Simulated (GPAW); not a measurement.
Crystal: Ir.

```
Ir
1.0
     2.75138    0.00000    0.00000
    -1.37569    2.38276    0.00000
     0.00000    0.00000    4.46229
Ir
2
Direct
  0.33333 0.66667 0.25000
  0.66667 0.33333 0.75000
```

This isn't the form of Ir at room conditions, which is fcc.

* Program: GPAW 26.7.0
* Task: relaxation of cell and atoms
* Functional: PBEsol
* Dispersion: D3(BJ)
* Potentials or basis: PAW data sets generated in the run's folder for this functional
* Cutoff: 600 eV
* Basis: pw
* k mesh: 8 × 8 × 5
* Occupations: fermi-dirac, width 0.05 eV
* Spin: no spin polarisation

At the start: pressure -20.2 GPa; volume 14.63 Å³/atom.

How do energy, volume and symmetry change on relaxing?

Over 6 steps the energy falls by 54.9 meV/atom and the volume is 13.81 Å³/atom (-5.6 %); space group P6_3/mmc (No. 194, to 0.05 Å).

The path:
```
step  energy change (eV)  largest force (eV/Å)  pressure (GPa)  volume (Å³)
   1              0.0000                0.0000          -20.22        29.25
   2             -0.0982                0.0000           -7.07        28.12
   3             -0.1095                0.0000            0.72        27.56
   4             -0.1097                0.0000            0.00        27.61
   5             -0.1098                0.0000           -0.05        27.61
   6             -0.1098                0.0000           -0.03        27.61
```

Final structure:
```
CELL_PARAMETERS angstrom
2.70233 0.00000 0.00000
-1.35116 2.34029 0.00000
0.00000 0.00000 4.36609
ATOMIC_POSITIONS crystal
Ir 0.33333 0.66667 0.25000
Ir 0.66667 0.33333 0.75000
```

Caveat: the real-space grid changes only in steps as the cell moves; pairwise dispersion overbinds metals, which lowers pressure and volume.

The PBEsol+D3(BJ) cell relaxation behind this (2 atoms in its input) needed 70 s (wall time) on one thread of Arm Neoverse V2. The host was shared with other jobs.
